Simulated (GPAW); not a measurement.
Runs of GPAW 26.7.0 on LuH2. Symmetry: Fm-3m, No. 225, cubic system. The conventional cell has a = 5.033 Å, b = 5.033 Å, c = 5.033 Å, α = 90.00°, β = 90.00°, γ = 90.00°. Lu (site symmetry m-3m) is surrounded by 8 H at 2.18 Å. H (site symmetry -43m) has 4 Lu at 2.18 Å as nearest neighbours. 

```csv
task,level,potentials or basis,spin,cutoff (eV),maxiter,band path,band points,spin axis theta (degrees),spin axis phi (degrees),other keys,pressure (GPa),V0 of scaled cells (Å³/atom),B0 (GPa)
band structure,LDA,"JTH PAW 2.0, LDA, pw",off,800,150,"GXWKGLUWLK,UX",80,-,-,-,-6.8,-,-
single point,PBE,"GPAW PAW data sets (gpaw-data 1.2.1), pw",off,900,75,-,-,-,-,"several, not listed",-0.6,-,-
band structure,LDA,"the program's PAW data sets (release 1.2.1) made for this functional, pw","SOC, no magnetisation",800,150,"GXWKGLUWLK,UX",60,90,0,-,-6.8,-,-
equation of state,PBE+D3(BJ),"GPAW PAW data sets (gpaw-data 1.2.1), pw",off,800,150,-,-,-,-,-,-,(a),(b)
equation of state,optB88-vdW,"GPAW PAW data sets (gpaw-data 1.2.1), pw",off,800,150,-,-,-,-,-,-,10.50,94
```

Alike in all rows: cell as given; k mesh 7 × 7 × 7; smearing fermi-dirac 0.05 eV.

Estimate the missing entries.

(a) 10.21; (b) 97.

Caveats: one-centre terms of the f shell are cut off; the program truncates these outside data sets (some runs); spin-orbit coupling was added after a scalar SCF, so levels and gaps hold it while energy, forces, pressure and moments don't (some runs); the PAW data sets were made with another functional, which shifts forces and pressure a little (some runs).

Wall-clock times with 3 atoms in the input: PBE single point, 19 s; LDA band structure (2 runs), 41 to 61 s each; optB88-vdW equation of state, 1.7 min; PBE+D3(BJ) equation of state, 1.9 min. They ran on one thread of Intel Xeon at 2.6 GHz (Ice Lake). This isn't a like-for-like benchmark. The hosts were shared with other jobs, which can slow a run.
